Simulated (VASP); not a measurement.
Wanted: the native input for a VASP 6.6.1 run.

```
Task                   : single point
Functional             : PBE
Potentials or basis    : VASP PAW PBE potentials, release 64 (Zr_sv, S)
Cutoff                 : 520 eV
k mesh                 : 6 × 6 × 6
Occupations            : gaussian, width 0.1 eV
Spin                   : no spin polarisation
Dipole correction      : no
Further INCAR settings : ALGO = Normal; EDIFF = 1e-06; NBANDS = 16
```

The structure of ZrS lies in POSCAR:

```
ZrS
1.0
    0.0000000000      2.6250000000      2.6250000000
    2.6250000000      0.0000000000      2.6250000000
    2.6250000000      2.6250000000      0.0000000000
Zr S
1 1
Direct
    0.0000000000      0.0000000000      0.0000000000
    0.5000000000      0.5000000000      0.5000000000
```

One way to write it, as run:

INCAR

```
ALGO = Normal
EDIFF = 1E-6
ENCUT = 520
GGA = PE
ISIF = 2
ISMEAR = 0
LASPH = T
LCHARG = T
LELF = T
LREAL = F
LVHAR = T
LWAVE = F
NBANDS = 16
NELM = 80
PREC = Accurate
SIGMA = 0.1
```

KPOINTS

```
k-points
0
Gamma
  6 6 6
```

Potentials or basis: VASP PAW PBE potentials, release 64 (Zr_sv, S).

Launch:

```console
$ cat potpaw_PBE.64/Zr_sv/POTCAR potpaw_PBE.64/S/POTCAR > POTCAR
$ mpirun -np 1 vasp_std > vasp.out
```

It gave:

The pressure is -1.3 GPa. The band gap on the k mesh is none (metal or under the smearing width).

Run time: 9.6 s on 1 thread of Intel(R) Xeon(R) Platinum 8375C CPU @ 2.90GHz (Ice Lake), on a shared host, peak memory 0.15 GiB.
